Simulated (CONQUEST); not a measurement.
# ZnSe (Stilleite) under changes of volume

One of the cells (22.757 Å³/atom); the others are scaled copies at fixed shape and fractional positions:

```
Se Zn
1.0
     4.00760    0.00000    0.00000
     0.00000    4.00760    0.00000
     0.00000    0.00000    5.66760
Se Zn
2 2
Cartesian
  0.0000 2.0038 1.4169
  2.0038 0.0000 4.2507
  0.0000 0.0000 0.0000
  2.0038 2.0038 2.8338
```

| Property | Result |
| --- | --- |
| Program | CONQUEST 1.3 |
| Functional | PBE |
| Potentials or basis | PseudoDojo NC PBE, DZP, grid of 40 × 40 × 60 points |
| k mesh | 7 × 7 × 5 |
| Occupations | fermi-dirac, width 0.05 eV |
| Spin | no spin polarisation |

```csv
volume (Å³/atom),energy over the lowest point (meV/atom),pressure (GPa),gap on the mesh (eV)
21.391,?,?,?
21.846,53.60,7.4,1.70
22.301,34.90,5.8,1.59
22.757,20.55,4.3,1.49
23.212,10.19,3.0,1.40
23.667,3.47,1.8,1.30
24.122,0.00,0.6,1.22
```

**Question.** What does the run at 21.391 Å³/atom give?

**Answer.** Energy over the lowest point 77.34 meV/atom; pressure 9.3 GPa; gap on the mesh 1.81 eV.

Worked out: A Birch-Murnaghan fit of order 3 (a polynomial in V^(-2/3)) to the other rows has its minimum at 24.42 Å³/atom, just outside them, with B0 = V·E''(V) = 53 GPa and B' = 4.1. It gives 77.13 meV/atom at 21.391 Å³/atom, against the run's 77.34, and -dE/dV = 9.2 GPa, against 9.3. A straight line through the other rows of the gap, of slope -4.85 eV per unit of ln V, extrapolates to 1.80 eV, against the run's 1.81.

Energies are extrapolated to zero smearing.

Caveats: an odd mesh through Γ misses points on the zone boundary, where band edges often lie; the basis of atomic orbitals isn't converged, which shifts pressures, moduli and gaps; the run breaks the cell's symmetry a little (some runs). Spin-orbit coupling on Se is left out.

Timing: 7 timed runs behind this (PBE equation of state) needed 45 to 51 s of wall time each (median 50 s), on one thread of Intel Xeon 6975P-C (Granite Rapids). Launch command: `Conquest`. The hosts were shared with other jobs.
